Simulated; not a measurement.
## Spin-resolved density of states of YbP (Fm-3m)

The source of the geometry is a structure as deposited in COD; atoms and cell stay fixed.

Settings: PBE, 10×10×10 k mesh, Fermi–Dirac smearing of 0.05 eV. LAPW is all-electron LAPW. Site moments are integrated in spheres about the atoms. DFT+U (Dudarev's form): U = 3.0 eV on Yb f.

The input and its command:

```yaml
crystal:
  lattice:
    - [0.0, 2.77575, 2.77575]
    - [2.77575, 0.0, 2.77575]
    - [2.77575, 2.77575, 0.0]
  atoms:
    - { symbol: Yb, position: [0.5, 0.5, 0.5], spin: 1.0 }
    - { symbol: P, position: [0.0, 0.0, 0.0] }
magnetization:
  spin_polarized: true
kpoints:
  mp_grid: { grid: [10, 10, 10] }
scf:
  occupations: { method: fermi_dirac, width: 0.05 }
hamiltonian:
  xc: pbe
  pseudopotentials: { kind: all_electron, lapw: { basis_error: 0.001 } }
  hubbard: { sites: [{ species: Yb, l: f, u_eff: 3 }] }
output:
  forces: true
  stress: true
  eigenvalues: true
  hubbard: { sites: [{ species: Yb, l: f }] }
  populations: true
  dos: { projected: true, de: 0.1, e_range: [-10, 8] }
```

Command: `dft run input.yaml --threads 1 --pin off --max-ram 3072MiB --backend cpu --events-out ev --progress --plain --runs-dir out`

**Question.** Give the density of states by spin, smoothed by a Gaussian of 0.15 eV.

**Answer.** 
```tsv
E − E_F (eV)	majority (states/eV/cell)	minority (states/eV/cell)
-7.00	0.00	0.00
-6.70	0.00	0.00
-6.40	0.00	0.00
-6.10	0.00	0.00
-5.80	0.00	0.00
-5.50	0.00	0.00
-5.20	0.00	0.00
-4.90	0.00	0.00
-4.60	0.00	0.00
-4.30	0.00	0.00
-4.00	0.03	0.02
-3.70	0.18	0.15
-3.40	0.40	0.32
-3.10	0.91	0.60
-2.80	2.27	0.78
-2.50	2.53	0.80
-2.20	8.55	1.39
-1.90	10.73	8.50
-1.60	1.27	9.89
-1.30	1.23	2.25
-1.00	1.72	1.82
-0.70	1.35	1.69
-0.40	0.90	1.06
-0.10	0.61	1.93
0.20	0.33	1.60
0.50	0.15	0.38
0.80	0.08	0.14
1.10	0.06	0.08
1.40	0.08	0.08
1.70	0.12	0.11
2.00	0.16	0.16
2.30	0.21	0.21
2.60	0.27	0.26
2.90	0.34	0.33
3.20	0.41	0.40
3.50	0.47	0.46
3.80	0.56	0.55
4.10	0.58	0.58
4.40	0.63	0.61
```
Site moments (μB): Yb1 0.52, P2 0.01. Cell moment 0.55 μB.

Löwdin populations of d and f shells (filled inner shells left out):

```csv
shell,up,down
Yb1 5d,1.10,1.07
Yb1 4f,6.97,6.48
```

Further occupied bands lie below the window, the nearest with its top at -8.3 eV.

Spin–orbit coupling is left out although heavy atoms are present. With open f shells a run can end in a state that isn't the lowest. The magnetic state is the one that this cell and start allow. It needn't be the compound's measured order, which may need a larger cell or be absent.

Cost: the run behind this (2 atoms in its input) needed 6.4 min (wall time) on one thread of Arm Neoverse V2, with a peak memory of 0.84 GiB. The host was shared, so the time is rough. The program was a development build.
